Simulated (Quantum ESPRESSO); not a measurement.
Runs of Quantum ESPRESSO 7.5 on LaSb. Symmetry: Fm-3m, No. 225, cubic system. Conventional cell: a = 6.490 Å, b = 6.490 Å, c = 6.490 Å, α = 90.00°, β = 90.00°, γ = 90.00°. La (site symmetry m-3m) is surrounded by 6 Sb at 3.25 Å. Sb (site symmetry m-3m) has 6 La at 3.25 Å as nearest neighbours. 

```csv
task,level,potentials or basis,cell,k mesh,smearing,form of the LDA correlation,gap on the mesh (eV),pressure (GPa)
phonons,PBEsol,GBRV 1.5 PBEsol,relaxed,7 × 7 × 7,gaussian 0.2 eV,-,none,0.0
phonons,LDA,GBRV 1.5 LDA,relaxed,7 × 7 × 7,gaussian 0.2 eV,PZ81,none,0.0
phonons,LDA,GBRV 1.5 LDA,relaxed,7 × 7 × 7,gaussian 0.136 eV,PZ81,none,0.0
band structure,PBEsol,GBRV 1.5 PBEsol,as given,7 × 7 × 7,fermi-dirac 0.05 eV,-,none,-1.0
phonons,PBEsol,GBRV 1.5 PBEsol,relaxed,7 × 7 × 7,methfessel-paxton 0.2 eV,-,none,0.0
phonons,LDA,GBRV 1.5 LDA,relaxed,6 × 6 × 6,cold 0.2 eV,PZ81,none,0.0
band structure,LDA,GBRV 1.5 LDA,as given,7 × 7 × 7,fermi-dirac 0.05 eV,PZ81,none,(a)
```

Alike in all rows: no spin polarisation; cutoff (eV) 612.

**Question.** Fill in the values left out.

**Answer.** (a) -2.4.

Caveats: some levels on the path didn't converge (some runs); the mesh is thin for the phonons of a metal (some runs).

A k mesh can miss the band edges, and the runs leave out spin-orbit coupling on La, Sb.

A gap of «none» marks a metal or a gap under the smearing width.

Not every run made on this cell is shown here.

Wall times: LDA band structure (2 atoms), 38 s on 2 MPI ranks; PBEsol band structure (2 atoms), 40 s on 2 MPI ranks; LDA phonon run (3 runs), 4.6 to 9.2 min each on 1 to 4 threads or MPI ranks; PBEsol phonon run (2 runs), 9.3 to 11 min each on one thread. They ran on various AMD EPYC, Arm Neoverse and Intel Xeon processors. The times give a sense of scale, and aren't a controlled comparison. The hosts were shared with other jobs, which can slow a run.
